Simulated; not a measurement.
K2Se, DFT, LDA, all-electron LAPW, scalar-relativistic, run on 1 thread of Arm Neoverse V1 on a shared host.

The cell comes from COD entry 1011376, which wasn't checked; take it as a given geometry. The listed cell was then made from it by scaling, straining or moving an atom.

Command: `dft run input.yaml --threads 1 --pin off --max-ram 4096MiB --backend cpu --events-out ev --progress --plain --runs-dir out`

```yaml
crystal:
  lattice:
    - [0.0, 3.87638, 3.838]
    - [3.87638, 0.0, 3.838]
    - [3.87638, 3.87638, 0.0]
  atoms:
    - { symbol: K, position: [0.25, 0.25, 0.25] }
    - { symbol: K, position: [0.75, 0.75, 0.75] }
    - { symbol: Se, position: [0.0, 0.0, 0.0] }
kpoints:
  mp_grid: { grid: [6, 6, 6] }
  band_path:
    path:
      - [0.0, 0.0, 0.0]
      - [0.0, 0.5, 0.5]
      - [0.25, 0.75, 0.5]
      - [0.0, 0.5, 0.0]
      - [0.0, 0.0, 0.0]
      - [0.5, 0.5, 0.0]
      - [0.3775125, 0.6224875, 0.0]
      - [-0.3775125, 0.3775125, 0.0]
      - [0.0, 0.0, 0.0]
    npoints: 5
scf:
  occupations: { method: fermi_dirac, width: 0.03 }
hamiltonian:
  xc: lda
  pseudopotentials: { kind: all_electron, lapw: { basis_error: 0.001 } }
output:
  forces: true
  stress: true
  eigenvalues: true
```

Task: How large is the problem that the program sets up?

Result: 30 irreducible k-points, 339 plane waves at Γ, 26 bands.

Task: About how long does it take, and how much memory does it use?

Result: 14 s of wall time for 9 SCF iterations, with a peak of 0.28 GiB. Times on shared machines scatter by tens of per cent.
